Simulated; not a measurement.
# SiO2: the band gap up the ladder of functionals

An exercise on one series of results from a longer session: the logs are not shown, and one member is left open.

The runs shown are made with an electronic-structure code. PAW datasets, plane waves. Spin-unpolarised throughout; all numbers are computed.

### The system as given

The cell was relaxed beforehand with r2SCAN.

The symmetry is I2_12_12_1 (No. 24, orthorhombic); conventional cell a = 4.188 Å, b = 4.546 Å, c = 15.412 Å, 12.23 Å³ an atom. Si has 4 O at 1.62–1.64 Å; Si has 4 O at 1.63–1.65 Å; O has 2 Si at 1.63–1.64 Å; O has 2 Si at 1.62 Å; O has 2 Si at 1.65 Å.

The structure in full:

```cif
data_structure
_symmetry_space_group_name_H-M 'P 1'
_symmetry_Int_Tables_number 1
_cell_length_a 8.3024
_cell_length_b 8.3024
_cell_length_c 8.3024
_cell_angle_alpha 150.783
_cell_angle_beta 148.222
_cell_angle_gamma 43.708
_cell_volume 146.70
loop_
_atom_site_label
_atom_site_type_symbol
_atom_site_fract_x
_atom_site_fract_y
_atom_site_fract_z
_atom_site_occupancy
Si1 Si 0.56021 0.81021 0.75000 1
Si2 Si 0.93979 0.68979 0.25000 1
Si3 Si 0.81296 0.06296 0.75000 1
Si4 Si 0.68704 0.43704 0.25000 1
O1 O 0.70775 0.36770 0.81717 1
O2 O 0.05053 0.89058 0.68283 1
O3 O 0.79225 0.60942 0.65995 1
O4 O 0.44947 0.13230 0.84005 1
O5 O 0.25000 0.58670 0.33670 1
O6 O 0.75000 0.91330 0.16330 1
O7 O 0.56859 0.75000 0.31859 1
O8 O 0.93141 0.25000 0.18141 1
```

The first run:

input.yaml

```yaml
crystal:
  lattice:
    - [-2.0939399834, 2.2729801904, 7.7057510032]
    - [2.0939399834, -2.2729801904, 7.7057510032]
    - [2.0939399834, 2.2729801904, -7.7057510032]
  atoms:
    - { symbol: Si, position: [0.5602083234, 0.8102083234, 0.75] }
    - { symbol: Si, position: [0.9397916766, 0.6897916766, 0.25] }
    - { symbol: Si, position: [0.8129646729, 0.0629646729, 0.75] }
    - { symbol: Si, position: [0.6870353271, 0.4370353271, 0.25] }
    - { symbol: O, position: [0.7077521491, 0.3676992192, 0.8171678356] }
    - { symbol: O, position: [0.0505313837, 0.8905843135, 0.6828321644] }
    - { symbol: O, position: [0.7922478509, 0.6094156865, 0.6599470701] }
    - { symbol: O, position: [0.4494686163, 0.1323007808, 0.8400529299] }
    - { symbol: O, position: [0.25, 0.5867038327, 0.3367038327] }
    - { symbol: O, position: [0.75, 0.9132961673, 0.1632961673] }
    - { symbol: O, position: [0.5685906129, 0.75, 0.3185906129] }
    - { symbol: O, position: [0.9314093871, 0.25, 0.1814093871] }
kpoints:
  mp_grid: { grid: [8, 8, 8] }
  band_path:
    path:
      - [[0.0, 0.0, 0.0], [0.5, 0.5, -0.5], [0.2684602902518, 0.7315397097482, -0.2684602902518]]
      - [[-0.2684602902518, 0.2684602902518, 0.2684602902518], [0.0, 0.0, 0.0], [0.2717521088172, -0.2717521088172, 0.2717521088172]]
      - [[0.7282478911828, 0.2717521088172, -0.2717521088172], [0.5, 0.5, -0.5]]
      - [[0.0, 0.0, 0.0], [7.756306979318e-18, 0.5, -7.756306979318e-18], [0.25, 0.25, 0.25], [0.5, -6.292268594209e-17, -7.756306979318e-18], [0.0, 0.0, 0.0], [3.580976312211e-17, -3.580976312211e-17, 0.5], [0.25, 0.25, 0.25]]
    npoints: 10
hamiltonian:
  xc: pbe
scf:
  occupations: { method: fermi_dirac, width: 0.02 }
  n_extra_bands: 7
output:
  forces: true
  stress: true
  eigenvalues: true
```

Steps of the session up to this table: Band structure with PBE; r2SCAN at the same geometry; Single point with HSE06; Single point with PBE0.

One of the session's tables, all rows but one given; the rest of the session is left out.

| level | gap (eV) |
| --- | --- |
| PBE | ? |
| r2SCAN | 6.19 |
| HSE06 | 7.35 |
| PBE0 | 8.12 |

Estimate the missing values for PBE.

The run gave: gap (eV): 5.47. In the column «gap (eV)» it is the lowest.

Meshes: PBE 8×8×8, r2SCAN 8×8×8, HSE06 6×6×6, PBE0 6×6×6

Against HSE06, PBE is short by 1.88 eV, at 74 % of it, and r2SCAN 84 %. PBE0 lies 0.77 eV above HSE06, which differs from it by screening the long-range exchange.

Limits of these values: Warnings in the runs' records: stress scf threshold loose, stress exchange threshold loose.

Wall time of the runs with 12 atoms in the input: r2SCAN single point, 58 s; PBE band structure, 94 s; PBE0 single point, 3.7 min; HSE06 single point, 4.2 min. They ran on one NVIDIA H100 GPU, with 2 threads of AMD EPYC 7R13 (Zen 3). This isn't a like-for-like benchmark. The hosts were shared, so the times are rough. The program was a development build.
